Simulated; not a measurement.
Clean, relaxed (110) surface of InP, space group Fm-3m (No. 225) (top face towards +c; atoms held fixed, by place in the list: 1, 2, 3, 4):

```xyz
8
Lattice="3.8602 0.0000 0.0000 0.0000 5.4591 0.0000 0.0000 0.0000 22.7903" Properties=species:S:1:pos:R:3 pbc="T T T"
In    1.9301    2.7296    8.5000
P     1.9301    0.0000    8.5000
In    0.0000    0.0000   10.4301
P     0.0000    2.7296   10.4301
In    1.9301    2.7296   12.5494
P     1.9301    0.0000   12.4141
In    0.0000    0.0000   14.2004
P     0.0000    2.7296   14.3237
```

Level of theory: DFT PBEsol, scalar-relativistic, plane waves, PAW. Settings: cutoff 420 eV, Γ-centred mesh 8×6×1 on the computed 8-atom cell, Gaussian smearing of 0.10 eV; no spin polarisation. A dipole correction removes the field between periodic images along c.

With the adsorbate the run is spin-polarised, so any moments that the slab's own atoms take up count into E_ads.

Co (atom) is adsorbed on the top face, one adsorbate per 21.1 Å², and relaxed from 3 starting sites (fractions of a and b). The adsorption energy is E(slab + adsorbate) − E(slab) − E(free adsorbate, spin-polarised where open-shell). Heights count from the highest slab atom after relaxation. Δφ is the top face's. Δp counts per cell along +c. Bonded neighbours lie within 1.25 times the sum of covalent radii (1.35 for H) and, on that scale, within 12 % of the closest. With the adsorbate the cell is lengthened along c to keep the vacuum.

| start | ends at | E_ads (eV) | height (Å) | shortest contact | Δφ (eV) | Δp (e·Å) |
| --- | --- | --- | --- | --- | --- | --- |
| top (P) at (0.00, 0.50) | (0.00, 0.50), 1 bonded neighbour (P) | -2.98 | 1.31 | Co–P 1.96 Å | -1.11 | +0.113 |
| hollow (In-P) at (0.50, 0.25) | (0.50, 0.23), 6 bonded neighbours (In and P), largest slab move 0.7 Å | -6.61 | -0.47 | Co–P 2.15 Å | -0.14 | -0.003 |
| bridge (P-In) at (0.00, 0.25) | (0.00, 0.34), 2 bonded neighbours (In and P) | -3.49 | 1.67 | Co–P 2.00 Å | -1.23 | +0.135 |

Among the sites tried, the lowest end comes from the hollow (In-P) at (0.50, 0.25) start; other sites may lie lower.

Each end is the local minimum or symmetric point that its start leads to. The slab is only 5.8 Å thick, so the energies aren't converged with thickness.

For at least one of the starts the bottom face's work function also shifts by over 0.1 eV: the slab is too thin to screen the adsorbate, so the work functions aren't converged with thickness.

The ends differ in their magnetic moment (1.3, 0.0, 1.0 μB a cell), so part of the order can come from the spin state that each run reached.

The reference crystal is the rock-salt form of InP, which isn't its usual structure.

Wall time of the runs, where recorded: PBEsol cell relaxation (2 atoms), 14 s on 2 threads; PBEsol single point, 3.4 min on one thread; PBEsol relaxation (4 runs, 8 to 9 atoms), 57 s to 11 min each on 2 to 4 threads. They ran on various Arm Neoverse and Intel Xeon processors (where recorded). Launch command of the longest: `dft run input.yaml --threads 2 --pin off --max-ram 5120MiB --backend cpu --events-out ev --progress --plain --runs-dir out`. This isn't a like-for-like benchmark. Some hosts were shared, and the program was a development build.
